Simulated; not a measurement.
TaAl3, DFT, LDA, all-electron LAPW, scalar-relativistic, run on 1 thread of Arm Neoverse V1 on a shared host.

The geometry is COD entry 4312726, unchecked; take it as a test cell. The listed cell was then made from it by scaling, straining or moving an atom.

Command: `dft run input.yaml --threads 1 --pin off --max-ram 4096MiB --backend cpu --events-out ev --progress --plain --runs-dir out`

```yaml
crystal:
  lattice:
    - [-1.8896465, 1.9323475, 4.2701]
    - [1.9323475, -1.8896465, 4.2701]
    - [1.9088525, 1.9088525, -4.250894]
  atoms:
    - { symbol: Ta, position: [0.5, 0.5, 0.0] }
    - { symbol: Al, position: [0.0, 0.0, 0.0] }
    - { symbol: Al, position: [0.75, 0.25, 0.5] }
    - { symbol: Al, position: [0.25, 0.75, 0.5] }
kpoints:
  mp_grid: { grid: [15, 15, 15] }
  band_path:
    path:
      - [0.0, 0.0, 0.0]
      - [0.5, 0.5, -0.5]
      - [0.8949298821, 0.1050701179, -0.5]
      - [0.1050701179, -0.1050701179, -0.5]
      - [0.0, 0.0, -0.5]
      - [0.0, 0.0, 0.0]
      - [0.5, -0.5, 0.0]
      - [0.5, 0.0, -0.5]
      - [0.0, 0.0, 0.0]
    npoints: 5
scf:
  occupations: { method: fermi_dirac, width: 0.05 }
hamiltonian:
  xc: lda
  pseudopotentials: { kind: all_electron, lapw: { basis_error: 0.001 } }
output:
  forces: true
  stress: true
  eigenvalues: true
```

(1) How large is the problem that the program sets up?

(2) About how long does it take, and how much memory does it use?

## Answers

(1) 904 irreducible k-points, 493 plane waves at Γ, 42 bands.

(2) 9.5 min of wall time for 10 SCF iterations, with a peak of 3.6 GiB. Times on shared machines scatter by tens of per cent.
